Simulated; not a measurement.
Space group Fm-3m (No. 225). a = 4.352 Å, b = 4.352 Å, c = 4.352 Å, α = 90.00°, β = 90.00°, γ = 90.00°
| atom | site | symmetry | x | y | z |
| --- | --- | --- | --- | --- | --- |
| W | 4a | m-3m | 0.0000 | 0.0000 | 0.0000 |
| N | 4b | m-3m | 0.5000 | 0.0000 | 0.0000 |

Equation of state of this WN structure (not necessarily the ground state), with shape and atoms relaxed at each volume where symmetry leaves them free. It has no gap at any of these volumes. All numbers below come from an electronic-structure code, DFT PBE, scalar-relativistic, plane waves, PAW.

Settings: cutoff 420 eV, Γ-centred mesh 16×16×16 on the computed 2-atom cell, Gaussian smearing of 0.10 eV; no spin polarisation.

```csv
V (Å³/atom),E − E(largest V) (meV/atom),P (GPa)
9.068,111.21,60.32
9.377,13.79,41.28
9.687,-49.80,25.18
9.996,-84.78,11.55
10.305,-95.51,0.00
10.614,-85.71,-9.77
10.923,-58.59,-18.03
11.335,0.00,-27.09
```

Problem. Fit a third-order Birch–Murnaghan equation to E(V).

Solution. V0 = 10.30 Å³/atom, B0 = 353 GPa, B0' = 4.5.

Spin-orbit coupling is left out, which matters for the bands of heavy elements. Spin polarisation was left out, and a magnetic state may lie lower.

Cost: 8 runs of about 0.56 core-minutes in all, on Arm Neoverse V1 (shared hosts).